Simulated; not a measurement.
The system is CSO.

```xyz
3
Lattice="3.2940 1.9018 2.0235 -3.2940 1.9018 2.0235 0.0000 -3.8036 2.0235" Properties=species:S:1:pos:R:3 pbc="T T T"
S     0.0000    0.0000    3.2842
O     0.0000    0.0000    6.0189
C     0.0000    0.0000    4.8425
```

The cell comes from a database or a generator and needn't be the stable form of this composition.

Program: an electronic-structure code. Alike in all runs: cell as given.

Order these runs on this cell by their pressure, lowest first.
A. level PBE; potentials or basis built-in PAW; spin off; k mesh 7 × 7 × 7; cutoff (eV) 420; smearing fermi-dirac 0.05 eV
B. level HF; potentials or basis JTH PAW; spin off; k mesh 4 × 4 × 4; cutoff (eV) 1380; smearing methfessel-paxton 0.01 eV; other keys kpoints.mp_grid.shift = [0.5, 0.5, 0.5]; …
C. level r2SCAN+D3(BJ)-ATM; potentials or basis built-in PAW; spin SOC, no magnetisation; k mesh 7 × 7 × 7; cutoff (eV) 500; smearing methfessel-paxton 0.1 eV; other keys hamiltonian.pseudopotentials = kind paw_fr; …

B (-4.3 GPa), C (-2.0 GPa), A (0.1 GPa).

Caveats: the thresholds are loose for stress (some runs); the PAW data sets come from PBE, with cores solved anew for the run's functional, which leaves a small shift of forces and pressure (some runs).

Time and hardware: 3 timed runs behind this (inputs of 3 atoms) took 4.5 s to 3.5 min of wall time each, on 1 to 2 threads of AMD EPYC 7R43 (Zen 3) or Intel Xeon at 2.3 GHz. For example: PBE single point, 4.5 s on one thread; HF single point, 3.5 min on 2 threads. Each time covers all that its run computed. The hosts were shared with other jobs. The program was a development build.
